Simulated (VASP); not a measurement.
# CuCl2 (I4/mmm) in VASP: notebook, part 2 of 2

VASP 6.6.1. The steps go on from the part before.

## (5) Single point, LDA

INCAR reads:

```
SYSTEM = CuCl2
ALGO = Normal
EDIFF = 1E-6
ENCUT = 500
ISIF = 2
ISMEAR = 0
LASPH = .TRUE.
LCHARG = .FALSE.
LREAL = .FALSE.
LWAVE = .FALSE.
NELM = 80
PREC = Accurate
SIGMA = 0.1
```

KPOINTS reads:

```
k-points
0
G
  8 8 8
  0 0 0
```

POSCAR reads:

```
CuCl2
1.0
   -2.2548590000      2.2548590000      6.8599030000
    2.2548590000     -2.2548590000      6.8599030000
    2.2548590000      2.2548590000     -6.8599030000
Cu Cl
1 2
Direct
    0.0000000000      0.0000000000      0.0000000000
    0.0000000000      0.5000000000      0.5000000000
    0.5000000000      0.0000000000      0.5000000000
```

Potentials or basis: VASP PAW LDA potentials, release 64 (Cu, Cl).

Run with:

```console
cat potpaw_LDA.64/Cu/POTCAR potpaw_LDA.64/Cl/POTCAR > POTCAR
mpirun -np 1 vasp_std > vasp.out
```

OUTCAR:

```text
SYSTEM = CuCl2
   EDIFF = 1E-6
   ENCUT = 500
   ISIF = 2
   ISMEAR = 0
   LASPH = .TRUE.
   LREAL = .FALSE.
   NELM = 80
   PREC = Accurate

 ion  position               nearest neighbor table
   1  0.000  0.000  0.000-   2 2.25   3 2.25   2 2.25   3 2.25
   2  0.000  0.500  0.500-   1 2.25   1 2.25
   3  0.500  0.000  0.500-   1 2.25   1 2.25

  LATTYP: Found a body centered tetragonal cell.
 ALAT       =     4.5097180000
 C/A-ratio  =     3.0422758141

  Lattice vectors:

 A1 = (  -2.2548590000,   2.2548590000,   6.8599030000)
 A2 = (   2.2548590000,  -2.2548590000,   6.8599030000)
 A3 = (   2.2548590000,   2.2548590000,  -6.8599030000)

Analysis of symmetry for initial positions (statically):
=====================================================================
 Subroutine PRICEL returns:
 Original cell was already a primitive cell.

 Routine SETGRP: Setting up the symmetry group for a
 body centered tetragonal supercell.

 Subroutine GETGRP returns: Found 16 space group operations
 (whereof 16 operations were pure point group operations)
 out of a pool of 16 trial point group operations.

The static configuration has the point symmetry D_4h.

Analysis of symmetry for dynamics (positions and initial velocities):
=====================================================================
 Subroutine PRICEL returns:
 Original cell was already a primitive cell.

 Routine SETGRP: Setting up the symmetry group for a
 body centered tetragonal supercell.

 Subroutine GETGRP returns: Found 16 space group operations
 (whereof 16 operations were pure point group operations)
 out of a pool of 16 trial point group operations.

The dynamic configuration has the point symmetry D_4h.

 Subroutine INISYM returns: Found 16 space group operations
 (whereof 16 operations are pure point group operations),
 and found     1 'primitive' translations

----------------------------------------------------------------------------------------

                                     Primitive cell

  volume of cell :     139.5137

  direct lattice vectors                    reciprocal lattice vectors
    -2.254859000  2.254859000  6.859903000     0.000000000  0.221743355  0.072887328
     2.254859000 -2.254859000  6.859903000     0.221743355  0.000000000  0.072887328
     2.254859000  2.254859000 -6.859903000     0.221743355  0.221743355  0.000000000

  length of vectors
     7.564856072  7.564856072  7.564856072     0.233415248  0.233415248  0.313592460

  position of ions in fractional coordinates (direct lattice)
     0.000000000  0.000000000  0.000000000
     0.000000000  0.500000000  0.500000000
     0.500000000  0.000000000  0.500000000

  ion indices of the primitive-cell ions
   primitive index   ion index
                 1           1
                 2           2
                 3           3

----------------------------------------------------------------------------------------

 KPOINTS: k-points

Automatic generation of k-mesh.
 Grid dimensions read from file:
 generate k-points for:    8    8    8

 Generating k-lattice:

  Cartesian coordinates                     Fractional coordinates (reciprocal lattice)
     0.000000000  0.027717919  0.009110916     0.125000000  0.000000000  0.000000000
     0.027717919  0.000000000  0.009110916     0.000000000  0.125000000  0.000000000
     0.027717919  0.027717919  0.000000000     0.000000000  0.000000000  0.125000000

  Length of vectors
     0.029176906  0.029176906  0.039199058

  Shift w.r.t. Gamma in fractional coordinates (k-lattice)
     0.000000000  0.000000000  0.000000000

 Subroutine IBZKPT returns following result:
 ===========================================

 Found     59 irreducible k-points:

 Following reciprocal coordinates:
            Coordinates               Weight
  0.000000  0.000000  0.000000      1.000000
  0.125000  0.000000  0.000000      8.000000
  0.250000  0.000000  0.000000      8.000000
  0.375000 -0.000000  0.000000      8.000000
  0.500000  0.000000  0.000000      4.000000
  0.125000  0.125000  0.000000      8.000000
[... 16 lines left out ...]
  0.250000  0.125000  0.125000     16.000000
  0.375000  0.125000  0.125000      8.000000
 [... further k-points ...]
   k-points           NKPTS =     59   k-points in BZ     NKDIM =     59   number of bands    NBANDS=     16
   number of dos      NEDOS =    301   number of ions     NIONS =      3
   total plane-waves  NPLWV = 175616
   dimension x,y,z NGX =    56 NGY =   56 NGZ =   56
   dimension x,y,z NGXF=   112 NGYF=  112 NGZF=  112
   ions per type =               1   2
   NGX,Y,Z   is equivalent  to a cutoff of  12.31, 12.31, 12.31 a.u.
   NGXF,Y,Z  is equivalent  to a cutoff of  24.61, 24.61, 24.61 a.u.
 SYSTEM =  CuCl2
   PREC   = accura    normal or accurate (medium, high low for compatibility)
   ISTART =      0    job   : 0-new  1-cont  2-samecut
   ICHARG =      2    charge: 1-file 2-atom 10-const
   ISPIN  =      1    spin polarized calculation?
   LNONCOLLINEAR =      F non collinear calculations
   LSORBIT =      F    spin-orbit coupling
   LASPH  =      T    aspherical Exc in radial PAW
   ENCUT  =  500.0 eV  36.75 Ry    6.06 a.u.  13.79 13.79 13.79*2*pi/ulx,y,z
   NELM   =     80;   NELMIN=  2; NELMDL= -5     # of ELM steps
   EDIFF  = 0.1E-05   stopping-criterion for ELM
   LREAL  =      F    real-space projection
   EDIFFG = 0.1E-04   stopping-criterion for IOM
   NSW    =      0    number of steps for IOM
   IBRION =     -1    ionic relax: 0-MD 1-quasi-New 2-CG
   NFREE  =      0    steps in history (QN), initial steepest desc. (CG)
   ISIF   =      2    stress and relaxation
   ISYM   =      2    0-nonsym 1-usesym 2-fastsym
   POTIM  = 0.5000    time-step for ionic-motion
   TEBEG  =    0.0;   TEEND  =   0.0 temperature during run
   PSTRESS=    0.0 pullay stress
   NELECT =      25.0000    total number of electrons
   NUPDOWN=      -1.0000    fix difference up-down
   EMIN   =  10.00;   EMAX   =-10.00  energy-range for DOS
   EFERMI =   0.00;   METHOD = LEGACY
   ISMEAR =     0;   SIGMA  =   0.10  broadening in eV -4-tet -1-fermi 0-gaus
   EFERMI_NEDOS =   21; number of points for ismear=-14 and -15
   IALGO  =     38    algorithm
   IMIX   =      4    mixing-type and parameters
     AMIX     =   0.40;   BMIX     =  1.00
     AMIX_MAG =   1.60;   BMIX_MAG =  1.00
  volume/ion in A,a.u.               =      46.50       313.83
  Fermi-wavevector in a.u.,A,eV,Ry     =   0.922959  1.744140 11.590177  0.851854
  Thomas-Fermi vector in A             =   2.048543
   LORBIT       =      0    0 simple, 1 ext, 2 COOP (PROOUT), +10 PAW based schemes
   GGA     = CA    functional components
   LHFCALC =     F    Hartree Fock is set to
   AEXX    =    0.0000 exact exchange contribution
   IVDW    =     0    specifies the selected vdW correction
   LEPSILON=     F    determine dielectric tensor
   LRPA    =     F    only Hartree local field effects (RPA)
 non-spin polarized calculation
 Gauss-broadening in eV      SIGMA  =   0.10
  energy-cutoff  :      500.00
  volume of cell :      139.51
 maximum number of plane-waves:      3559
   NGX = 27   NGY = 27   NGZ = 27

 number of electron      25.0000001 magnetization

 Free energy of the ion-electron system (eV)
  ---------------------------------------------------
  ext. energy  EPLUGINS =         0.00000000
  ---------------------------------------------------
  free energy    TOTEN  =        -9.84128582 eV

  energy without entropy =       -9.83264115  energy(sigma->0) =       -9.83696348

 E-fermi :  -3.3324     XC(G=0):  -5.5125

 val. band max:       -3.3755406167   @ k =  -0.3750   0.3750   0.0000
 cond. band min:      -3.2155911154   @ k =   0.5000   0.3750   0.0000
 fundamental gap:      0.1599495013
 Fermi energy:        -3.3323920552

 k-point     1 :       0.0000    0.0000    0.0000
  band No.  band energies     occupation
      1     -17.8293      2.00000
      2     -16.6647      2.00000
      3      -7.1290      2.00000
      4      -7.1290      2.00000
      5      -5.6378      2.00000
      6      -5.2981      2.00000
[... 8 lines left out ...]
     15       2.5767      0.00000
     16       4.5597      0.00000
[... 420 lines left out ...]
  band No.  band energies     occupation
      1     -17.1856      2.00000
      2     -17.0966      2.00000
      3      -8.7699      2.00000
      4      -7.4120      2.00000
      5      -6.7893      2.00000
      6      -5.8170      2.00000
[... 8 lines left out ...]
     15       3.5919      0.00000
     16       4.9709      0.00000

 [... further k-points ...]

------------------------ aborting loop because EDIFF is reached ----------------------------------------

  FORCE on cell =-STRESS in cart. coord.  units (eV):
  Direction    XX          YY          ZZ          XY          YZ          ZX
  --------------------------------------------------------------------------------------
  -------------------------------------------------------------------------------------
  Total       -2.4387600     -2.4387600     -0.0522486      0.0000000      0.0000000      0.0000000
  in kB      -28.0067623    -28.0067623     -0.6000236      0.0000000      0.0000000      0.0000000
  external PRESSURE =     -18.8711828 kB  Pullay stress =       0.0000000 kB

 VOLUME and BASIS-vectors are now :
 -----------------------------------------------------------------------------
  energy-cutoff  :      500.00
  volume of cell :      139.51
      direct lattice vectors                 reciprocal lattice vectors
    -2.254859000  2.254859000  6.859903000     0.000000000  0.221743355  0.072887328
     2.254859000 -2.254859000  6.859903000     0.221743355  0.000000000  0.072887328
     2.254859000  2.254859000 -6.859903000     0.221743355  0.221743355  0.000000000

 POSITION                                       TOTAL-FORCE (eV/Angst)
 -----------------------------------------------------------------------------------
      0.00000      0.00000      0.00000         0.000000     -0.000000     -0.000000
      2.25486      0.00000      0.00000        -0.000000      0.000000      0.000000
      0.00000      2.25486      0.00000         0.000000      0.000000     -0.000000
 -----------------------------------------------------------------------------------
    total drift:                               -0.000000      0.000000      0.000000

  FREE ENERGIE OF THE ION-ELECTRON SYSTEM (eV)
  ---------------------------------------------------
  free  energy   TOTEN  =        -9.8412858175 eV

  energy  without entropy=       -9.8326411517  energy(sigma->0) =       -9.83696348
```

OSZICAR:

```text
N       E                     dE             d eps       ncg     rms          rms(c)
DAV:   1     0.198492309447E+03    0.19849E+03   -0.97778E+03  1888   0.130E+03
DAV:   2     0.179271394012E+02   -0.18057E+03   -0.17267E+03  2312   0.284E+02
DAV:   3    -0.105887916041E+02   -0.28516E+02   -0.27860E+02  2360   0.115E+02
DAV:   4    -0.120504404838E+02   -0.14616E+01   -0.14563E+01  2712   0.326E+01
DAV:   5    -0.120894059279E+02   -0.38965E-01   -0.38960E-01  2680   0.458E+00    0.112E+01
DAV:   6    -0.117063414993E+02    0.38306E+00   -0.31860E+01  2344   0.142E+02    0.101E+01
DAV:   7    -0.979930941309E+01    0.19070E+01   -0.80883E+00  2248   0.972E+01    0.306E+00
DAV:   8    -0.985308321746E+01   -0.53774E-01   -0.11646E+00  2848   0.142E+01    0.135E+00
DAV:   9    -0.984330632506E+01    0.97769E-02   -0.10276E-01  3024   0.113E+01    0.636E-01
DAV:  10    -0.984067131113E+01    0.26350E-02   -0.15985E-02  2648   0.460E+00    0.327E-01
DAV:  11    -0.984108536824E+01   -0.41406E-03   -0.30749E-03  2576   0.895E-01    0.153E-01
DAV:  12    -0.984128865370E+01   -0.20329E-03   -0.70388E-04  2704   0.101E+00    0.121E-01
DAV:  13    -0.984127465984E+01    0.13994E-04   -0.14497E-03  2480   0.145E+00    0.581E-02
DAV:  14    -0.984125816792E+01    0.16492E-04   -0.31967E-04  2824   0.524E-01    0.382E-02
DAV:  15    -0.984128070363E+01   -0.22536E-04   -0.55492E-05  2624   0.138E-01    0.117E-02
DAV:  16    -0.984128819061E+01   -0.74870E-05   -0.28540E-05  2776   0.191E-01    0.127E-02
DAV:  17    -0.984128576249E+01    0.24281E-05   -0.62329E-06  2360   0.942E-02    0.323E-03
DAV:  18    -0.984128581752E+01   -0.55029E-07   -0.75641E-07  1808   0.197E-02
   1 F= -.98412858E+01 E0= -.98369635E+01  d E =-.864467E-02
```

stdout:

```text
POSCAR found type information on POSCAR CuCl
 POSCAR found :  2 types and       3 ions
 scaLAPACK will be used
 LDA part: xc-table for (Slater(with rela. corr.)+CA(PZ))
 , standard interpolation
 POSCAR, INCAR and KPOINTS ok, starting setup
 FFT: planning ... GRIDC
 FFT: planning ... GRID_SOFT
 FFT: planning ... GRID
 WAVECAR not read
 entering main loop
```

It took 4.2 min on 1 thread of Intel Xeon Platinum 8259CL at 2.50GHz (Skylake/Cascade Lake), shared host; peak memory 0.39 GiB.

What came out:

```yaml
Free_energy: -9.8413 eV
Pressure: -1.9 GPa
Band_gap_on_the_k_mesh: none (metal or under the smearing width)
```

Stress tensor (GPa, compression positive):
```
-2.80  0.00  0.00
 0.00 -2.80  0.00
 0.00  0.00 -0.06
```

Caveat: an odd number of electrons without spin polarisation forces a metal; a magnetic or distorted state may lie lower; the run has no spin polarisation; semilocal functionals often make such compounds metallic where correlation or magnetic order opens a gap, which also shifts bond lengths.

## (6) Single point, LDA

run.py reads:

```python
from ase.calculators.vasp import Vasp
from ase.dft.bandgap import bandgap
from ase.io import read

atoms = read('CuCl2.xyz')
calc = Vasp(
    directory='calc',
    xc='lda',
    pp='LDA',
    setups='minimal',
    prec='Accurate',
    encut=500,
    ediff=1e-06,
    ismear=0,
    sigma=0.1,
    lreal=False,
    lasph=True,
    nelm=80,
    algo='Normal',
    isif=2,
    lwave=False,
    lcharg=True,
    lelf=True,
    lvhar=True,
    kpts=[8, 8, 8],
    gamma=True,
)
atoms.calc = calc

print('energy (eV):', atoms.get_potential_energy())
print('free energy (eV):', atoms.get_potential_energy(force_consistent=True))
print('forces (eV/A):')
print(atoms.get_forces())
print('stress (eV/A^3, Voigt):', atoms.get_stress())
print('Fermi level (eV):', calc.get_fermi_level())
gap, top, bottom = bandgap(calc)
print('band gap (eV):', gap, 'from (spin, k, band)', top, 'to', bottom)
```

CuCl2.xyz reads:

```xyz
3
Lattice="-2.2548590000 2.2548590000 6.8599030000 2.2548590000 -2.2548590000 6.8599030000 2.2548590000 2.2548590000 -6.8599030000" Properties=species:S:1:pos:R:3 pbc="T T T"
Cu     0.0000000000      0.0000000000      0.0000000000
Cl     2.2548590000      0.0000000000      0.0000000000
Cl     0.0000000000      2.2548590000      0.0000000000
```

Potentials or basis: VASP PAW LDA potentials, release 64 (Cu, Cl).

Run with:

```console
python run.py
```

It took 4.4 min on 1 thread of Intel Xeon Platinum 8259CL at 2.50GHz (Skylake/Cascade Lake), shared host; peak memory 0.39 GiB.

The run converged. Its results:

- Free energy: -9.8413 eV
- Pressure: -1.9 GPa
- Band gap on the k mesh: none (metal or under the smearing width)

Stress tensor (GPa, compression positive):
```
-2.80  0.00  0.00
 0.00 -2.80  0.00
 0.00  0.00 -0.06
```

Levels at points of the mesh, in eV from the Fermi level:
```csv
k point,band 11,band 12,band 13,band 14,band 15,band 16
"(0.00, 0.00, 0.00)",-0.91,-0.64,-0.64,3.10,5.91,7.89
"(0.50, 0.00, 0.00)",-0.59,-0.40,-0.31,6.46,6.52,8.10
"(0.50, 0.50, 0.00)",-0.28,0.27,1.96,5.25,8.22,8.33
"(0.50, 0.50, 0.50)",-0.91,-0.64,-0.64,3.16,6.29,7.20
```

Caveat: an odd number of electrons without spin polarisation forces a metal; a magnetic or distorted state may lie lower; the run has no spin polarisation; semilocal functionals often make such compounds metallic where correlation or magnetic order opens a gap, which also shifts bond lengths.

## (7) Summary

```tsv
level	potentials or basis	cutoff (eV)	smearing	gap on the mesh (eV)	pressure (GPa)
PBE	VASP PAW PBE potentials, release 64 (Cu, Cl)	520	gaussian 0.05 eV	none	0.3
PBE	VASP PAW PBE potentials, release 64 (Cu_GW, Cl_GW)	550	gaussian 0.1 eV	none	0.2
LDA	VASP PAW LDA potentials, release 64 (Cu, Cl)	500	gaussian 0.1 eV	none	-1.9
```

Alike in all rows: task single point; no spin polarisation; cell as given; k mesh 8 × 8 × 8.

Caveats: an odd number of electrons without spin polarisation forces a metal; a magnetic or distorted state may lie lower; the run has no spin polarisation; semilocal functionals often make such compounds metallic where correlation or magnetic order opens a gap, which also shifts bond lengths.

Total energies depend on the potentials used, so only differences within one code and one set of settings carry meaning.
